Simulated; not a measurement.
# BaTiO3 (P1): notebook, part 2 of 2

## Step 3: Band structure, r2SCAN

File input.yaml:

```yaml
crystal:
  lattice:
    - [-2.82766816, -1.63255497, -2.31773161]
    - [2.82766816, -4.89766492, 0.0]
    - [-2.82766816, -1.63255497, 4.63546322]
  atoms:
    - { symbol: Ba, position: [0.01574546, 0.99510673, 0.97325899] }
    - { symbol: Ba, position: [0.98425454, 0.50489327, 0.52674101] }
    - { symbol: Ti, position: [0.50385971, 0.9895382, 0.503622] }
    - { symbol: Ti, position: [0.46814029, 0.5104618, 0.024378] }
    - { symbol: O, position: [0.53055, 0.23162339, 0.73315727] }
    - { symbol: O, position: [0.48625, 0.75827661, 0.23994273] }
    - { symbol: O, position: [0.47921711, 0.75734423, 0.73348461] }
    - { symbol: O, position: [0.53758289, 0.25275577, 0.23961539] }
    - { symbol: O, position: [0.99088784, 0.02893112, 0.47950327] }
    - { symbol: O, position: [0.04611216, 0.47106888, 0.00369673] }
hamiltonian:
  xc: r2scan
  pseudopotentials: { kind: paw }
kpoints:
  mp_grid: { grid: [7, 5, 5] }
  band_path:
    path:
      - [[0.0, 0.0, 0.0], [0.0, 0.0, 0.5], [-0.4987186014, 0.0, 0.502576104], [-0.5, 0.0, 0.5], [-0.5, 0.5, 0.5], [-0.5012813986, 0.5, 0.497423896], [-0.5, 0.5, 0.0], [-0.5, 0.0, 0.0], [-0.5012813986, 0.0, 0.497423896]]
      - [[-0.4987186014, 0.5, 0.502576104], [0.0, 0.5, 0.5], [0.0, 0.5, 0.0]]
      - [[0.0, 0.0, 0.5], [0.0, 0.5, 0.5]]
    npoints: 10
scf:
  occupations: { method: fermi_dirac, width: 0.05 }
  n_extra_bands: 25
output:
  forces: true
  stress: true
  eigenvalues: true
  fatbands: false
```

Potentials or basis: built-in PAW.

Launch:

```
> dft run input.yaml --threads 4 --pin off --max-ram 11264MiB --backend cpu --events-out ev --progress --plain --runs-dir out
```

Output:

```text
Warning: RAYON_NUM_THREADS=4 ignored (pool sized by the plan → 4); use --threads N
scf.n_extra_bands = 25 over 40 filled bands (N_el = 80.0): the run solves 65 bands
Engine: dft, aarch64-unknown-linux-gnu
Pseudopotentials: kind: paw
Pseudopotential: Ba, paw, valence charge 10, recommended cutoff 500 eV (meta_gga), Ba.paw
Pseudopotential: Ti, paw, valence charge 12, recommended cutoff 500 eV (meta_gga), Ti.paw
Pseudopotential: O, paw, valence charge 6, recommended cutoff 500 eV (meta_gga), O.paw
Functional definition: r2SCAN
  parameter k0 = 0.174
  parameter k1 = 0.065
  parameter a1 = 4.9479
  exchange = r2scan_x(k0 = k0, k1 = k1, a1 = a1)
  correlation = r2scan_c
Crystal: 10 atoms, lattice volume = 128.393 Å³
Basis set: ecut = 500 eV, 3275 PW (Γ), exchange–correlation on 120×180×180 points (64 copies of the dense FFT grid, shifted against one another)
Bands: 65, of which v1, the nominal top of the filled ones, is band 40 counted from 1 (39 counted from 0)
Symmetry: 1 space group operations
Space group: P1 (ITA 1), of the structure as read, at distance tolerance 5.0e-5 Å
k-points: 88 of 175 (time reversal used)
Non-local potential: Ba, projectors of the file, l = 0: 3, l = 1: 2, l = 2: 2, l = 3: 2
Non-local potential: Ti, projectors of the file, l = 0: 3, l = 1: 2, l = 2: 3, l = 3: 1
Non-local potential: O, projectors of the file, l = 0: 2, l = 1: 2, l = 2: 1
PAW form: soft (Blöchl's): semilocal exchange-correlation on the pseudo side does not see the compensation charge
PAW frozen core: Ba, regenerated for the run's functional (the file was generated under x = pbe(κ = 0.804, μ = 0.2195149727645171), c = pbe(β = 0.06672455060314922))
PAW frozen core: Ti, regenerated for the run's functional (the file was generated under x = pbe(κ = 0.804, μ = 0.2195149727645171), c = pbe(β = 0.06672455060314922))
PAW frozen core: O, regenerated for the run's functional (the file was generated under x = pbe(κ = 0.804, μ = 0.2195149727645171), c = pbe(β = 0.06672455060314922))
PAW one-centre angular grid: Ba, 302 points (default); XC on 160 Gauss nodes
PAW one-centre angular grid: Ti, 590 points (default); XC on 160 Gauss nodes
PAW one-centre angular grid: O, 302 points (default); XC on 160 Gauss nodes
Initial density: superposition of atomic densities (neutral atoms: chi_scale 0, normalization atom), corrected by the library's trained network
Initial wavefunctions: pseudopotential atomic-orbital guess
Functional: x = r2scan, c = r2scan; τ floored in thin density (d = 2e-4 eV/Å³)
SCF iter   1: F=—  HF=-20366.452041 eV  |F-HF|=—  |Δ(HF+E_count)|=         —  Δρ=2.14e-2  dr2=7.38e-1  dr2_τ=5.32e-1  ethr=1.77e-3  ⟨swp⟩=6.0  Hψ=26377  notcnv=0  defer=841
preconditioner: auto → Resta (q_TF=auto, 2.521 Å⁻¹)  ε∞=3.6  [insulator: Δε(μ)=3.113 eV  Ē_g=16.109 eV  σ=0.050 eV  W_gap=1.00  n_scr=38 (ndim 8)  ℏωp=26.2 eV  f_vac=0.000  D(μ)=0.00/eV (n_scr^D=0)  ε∞_Penn≈3.6]
SCF iter   2: F=—  HF=-20366.683044 eV  |F-HF|=—  |Δ(HF+E_count)|=   2.31e-1  Δρ=1.27e-2  dr2=1.45e-1  dr2_τ=4.64e-2  ethr=9.22e-4  ⟨swp⟩=3.9  Hψ=10957  notcnv=0  defer=1606
SCF iter   3: F=—  HF=-20366.661213 eV  |F-HF|=—  |Δ(HF+E_count)|=   2.18e-2  Δρ=3.69e-3  dr2=1.22e-2  dr2_τ=9.29e-4  ethr=1.81e-4  ⟨swp⟩=2.6  Hψ=6633  notcnv=0  defer=1606
SCF iter   4: F=—  HF=-20366.660167 eV  |F-HF|=—  |Δ(HF+E_count)|=   1.05e-3  Δρ=1.99e-3  dr2=4.88e-3  dr2_τ=5.70e-4  ethr=1.52e-5  ⟨swp⟩=2.0  Hψ=7086  notcnv=0  defer=1606
SCF iter   5: F=—  HF=-20366.659502 eV  |F-HF|=—  |Δ(HF+E_count)|=   6.65e-4  Δρ=6.90e-4  dr2=5.83e-4  dr2_τ=5.71e-5  ethr=6.10e-6  ⟨swp⟩=2.0  Hψ=6623  notcnv=0  defer=1606
SCF iter   6: F=—  HF=-20366.659431 eV  |F-HF|=—  |Δ(HF+E_count)|=   7.12e-5  Δρ=1.63e-4  dr2=2.67e-5  dr2_τ=4.31e-6  ethr=7.28e-7  ⟨swp⟩=2.0  Hψ=5719  notcnv=0  defer=1606
SCF iter   7: F=—  HF=-20366.659440 eV  |F-HF|=—  |Δ(HF+E_count)|=   8.75e-6  Δρ=1.05e-4  dr2=1.39e-5  dr2_τ=1.55e-6  ethr=3.33e-8  ⟨swp⟩=2.1  Hψ=8052  notcnv=0  defer=1606
SCF iter   8: F=—  HF=-20366.659438 eV  |F-HF|=—  |Δ(HF+E_count)|=   1.30e-6  Δρ=2.33e-5  dr2=6.07e-7  dr2_τ=5.48e-8  ethr=1.74e-8  ⟨swp⟩=2.0  Hψ=6302  notcnv=0  defer=1606
SCF iter   9: F=—  HF=-20366.659439 eV  |F-HF|=—  |Δ(HF+E_count)|=   1.66e-7  Δρ=1.06e-5  dr2=1.43e-7  dr2_τ=1.36e-8  ethr=1.25e-10  ⟨swp⟩=18.6  Hψ=40348  notcnv=0
SCF iter  10: F=-20366.659439 eV  HF=-20366.659439 eV  |F-HF|=8.52e-9  |Δ(HF+E_count)|=   1.43e-8  Δρ=3.15e-6  dr2=1.22e-8  dr2_τ=1.17e-9  ethr=1.25e-10  ⟨swp⟩=4.0  Hψ=16576  notcnv=0
SCF 1 converged in 10 iterations: F = -20366.659439 eV  dr2 = 1.22e-8
NSCF: frozen V_eff on 113 k-points
SCF converged after 10 iterations
Free energy (F): -20366.659439 eV
Harris-Foulkes:  -20366.659439 eV  (|F-HF|=8.52e-9)
Internal energy: -20366.659439 eV  (E = F + TS)
E sigma→0 (E₀):  -20366.659439 eV
Fermi energy:    11.540615 eV
--- Per-component energies (eV) ---
  E_band       = -345.459087
  E_kinetic    = 1954.887482
  E_local      = -4281.096465  (includes V_loc(G=0)·N_el)
  E_nonlocal   = 400.895760
  E_hartree    = 1680.565482
  E_xc         = -951.852459
  E_vxc        = -1210.505121  (∫ρ·V_xc dr)
  E_paw        = -13571.863682  (= ΣΔE_a)
  E_vpaw       = -644.539489  (= ΣTr[D̂ρ^β])
  E_aug_tail   = 0.006185  (compensation charges beyond the density's cutoff)
  E_vtau       = 73.762117  (kinetic-family band-sum trace: ∫τ·v_τ [+ j·A + Jᵃ·Aᵃ] dr)
  E_ewald      = -5597.644013
  E_core_change = -0.557728  (= ΣΔE_core)
  E_smearing   = -0.000000  (= −TS)
  E_closure    = -0.000000  (closes the sum)
  Σ components = -20366.659439   (vs F -20366.659439, Δ=0.00e0)
--- Forces (eV/Å), atoms counted from 1 ---
  atom   1  Ba     0.23707010    -0.93918938     1.28925875
  atom   2  Ba    -0.02801704     1.06525867    -1.01023661
  atom   3  Ti     1.62784488    -2.25954026    -0.72441217
  atom   4  Ti    -3.07322880     0.85340927    -0.75412114
  atom   5  O      0.72957496    -0.43538158     0.83839432
  atom   6  O     -0.45964087     0.38976717    -0.46978713
  atom   7  O     -1.38181863     0.50619162     0.17032917
  atom   8  O      1.41122824    -0.35065944    -0.14113580
  atom   9  O     -1.40701110     0.93566356    -0.21152283
  atom  10  O      2.34398326     0.23448519     1.01318729
  max |Σ_I F_I| component: 4.62e-5 eV/Å
--- Stress (GPa, compression-positive) ---
        6.264211       1.393616       2.070127
        1.393615       4.533197      -0.445809
        2.070126      -0.445808       5.594464
  P = ⅓ Tr σ = 5.4640 GPa (54.640 kbar)
--- Band table (eV; the first three rows and the last of 88) ---
  k-point 0: bands = ["-48.4459", "-48.4314", "-23.8946", "-23.7131", "-23.7045", "-23.6415", "-23.5901", "-23.5807", "-15.4343", "-15.1696", "-8.0086", "-7.7944", "-7.6079", "-7.1825", "-6.7495", "-6.5457", "-0.3523", "-0.3215", "-0.1893", "-0.1411", "-0.0646", "0.2222", "5.6693", "5.9337", "6.1117", "6.9205", "7.0072", "7.5839", "7.7417", "7.7823", "8.0129", "8.2655", "8.3321", "8.8272", "8.9585", "9.1089", "9.6294", "9.7831", "9.9109", "10.1200", "12.8048", "12.9885", "13.0661", "14.3117", "14.4536", "14.6588", "14.9354", "15.0206", "15.6224", "15.6806", "15.8460", "17.9595", "18.3697", "18.5084", "18.6946", "19.2082", "19.2708", "19.5091", "20.5893", "20.6853", "20.9118", "21.0868", "21.5079", "21.5873", "21.9591"]
  k-point 1: bands = ["-48.4459", "-48.4314", "-23.8945", "-23.7114", "-23.7006", "-23.6458", "-23.5900", "-23.5827", "-15.4148", "-15.1819", "-8.0326", "-7.8158", "-7.6143", "-7.1979", "-6.7508", "-6.5284", "-0.3538", "-0.2481", "-0.1715", "-0.1365", "0.0459", "0.1907", "5.8307", "6.1208", "6.2347", "6.9709", "7.0681", "7.4323", "7.6067", "7.7000", "7.9250", "8.0234", "8.3515", "8.5615", "8.9289", "9.1347", "9.4433", "9.6452", "9.8092", "9.9783", "13.0006", "13.0888", "13.2005", "14.1904", "14.3814", "14.5379", "15.1207", "15.2561", "15.7376", "15.9857", "16.0810", "18.0586", "18.2064", "18.5298", "18.7767", "19.2536", "19.4263", "19.5576", "20.2078", "20.4338", "20.6019", "21.1757", "21.5815", "21.6086", "21.8356"]
  k-point 2: bands = ["-48.4459", "-48.4314", "-23.8944", "-23.7086", "-23.6926", "-23.6544", "-23.5897", "-23.5863", "-15.3768", "-15.2082", "-8.0794", "-7.8409", "-7.6250", "-7.2175", "-6.7483", "-6.5118", "-0.3433", "-0.1887", "-0.1221", "-0.0764", "0.1227", "0.2279", "6.1785", "6.4311", "6.7013", "6.9135", "7.0910", "7.2554", "7.3995", "7.5045", "7.5916", "7.8072", "8.0309", "8.3308", "8.9506", "9.0758", "9.1907", "9.4723", "9.6658", "9.7469", "13.2804", "13.4114", "13.5585", "13.9018", "14.1231", "14.2125", "15.3424", "15.6772", "16.1107", "16.6460", "16.9346", "17.3474", "17.8035", "18.5026", "18.9291", "19.1765", "19.5001", "19.7002", "19.9760", "20.1153", "20.6226", "21.3706", "21.6467", "21.7682", "21.8299"]
  k-point 87: bands = ["-48.4450", "-48.4305", "-23.9454", "-23.7111", "-23.6902", "-23.6537", "-23.6393", "-23.5791", "-15.2859", "-15.1208", "-8.0801", "-7.5741", "-7.4949", "-6.9390", "-6.6757", "-6.5110", "-0.7696", "-0.6807", "-0.5722", "-0.0215", "0.0649", "0.1294", "5.6356", "5.9520", "6.3537", "6.4830", "6.6129", "6.8910", "7.1690", "7.2961", "7.5498", "7.6674", "7.8526", "8.3920", "8.7187", "8.9666", "9.1374", "9.7678", "9.8375", "10.1689", "13.3169", "14.0948", "14.1278", "14.5823", "14.6437", "14.7732", "15.2913", "16.6976", "17.3574", "17.5646", "17.8600", "18.2258", "18.3045", "18.6809", "18.8161", "19.4335", "19.5733", "20.1308", "20.3587", "20.7149", "21.0478", "21.3206", "21.6141", "21.7250", "21.8784"]
```

Run time: 1.9 min. Hardware: 4 threads of Arm Neoverse V1, shared host; peak memory 1.2 GiB.

Results:

| Property | Result |
| --- | --- |
| Free energy | -20366.6594 eV |
| Pressure | 5.5 GPa |
| Largest force | 3.277 eV/Å |
| Band gap on the k mesh | 2.63 eV, indirect (least direct gap 2.68 eV) |
| Band gap along the path | 2.59 eV, indirect (least direct gap 2.68 eV) |

Forces on the atoms (eV/Å):
```
Ba   0.237 -0.939  1.289
Ba  -0.028  1.065 -1.010
Ti   1.628 -2.260 -0.724
Ti  -3.073  0.853 -0.754
O    0.730 -0.435  0.838
O   -0.460  0.390 -0.470
O   -1.382  0.506  0.170
O    1.411 -0.351 -0.141
O   -1.407  0.936 -0.212
O    2.344  0.234  1.013
```

Stress tensor (GPa, compression positive):
```
 6.26  1.39  2.07
 1.39  4.53 -0.45
 2.07 -0.45  5.59
```

Levels at the corners of the path, in eV from the valence-band top:
```csv
point,band 37,band 38,band 39,band 40,band 41,band 42,band 43,band 44
Γ,-0.59,-0.44,-0.31,-0.10,2.59,2.77,2.85,4.09
Y,-1.03,-0.76,-0.56,-0.54,3.15,3.25,3.45,3.63
H,-1.11,-0.95,-0.39,-0.11,3.63,3.82,4.00,4.11
C,-1.11,-0.95,-0.39,-0.11,3.63,3.82,4.00,4.11
E,-0.96,-0.92,-0.19,-0.01,3.88,3.97,4.03,4.15
M1,-0.96,-0.92,-0.19,-0.01,3.88,3.97,4.03,4.15
A,-1.12,-0.58,-0.40,-0.15,3.51,3.90,3.97,4.10
X,-0.98,-0.19,-0.12,0.00,2.70,3.90,3.97,4.46
H1,-1.11,-0.95,-0.39,-0.11,3.63,3.82,4.00,4.11
M,-0.96,-0.92,-0.19,-0.01,3.88,3.97,4.03,4.15
D,-1.24,-1.08,-0.88,-0.43,2.86,2.88,3.90,4.04
Z,-1.16,-0.80,-0.42,-0.26,3.01,3.28,3.47,3.59
Y,-1.03,-0.76,-0.56,-0.54,3.15,3.25,3.45,3.63
D,-1.24,-1.08,-0.88,-0.43,2.86,2.88,3.90,4.04
```

Caveat: spin-orbit coupling is left out, which moves the levels of the heavy elements; the PAW data sets come from PBE, with cores solved anew for the run's functional, which leaves a small shift of forces and pressure; forces of over 1 eV/Å show positions far from the minimum, so gaps and moduli don't describe the material at rest. r2SCAN opens gaps a little over a GGA but as a rule still falls short of measured ones.
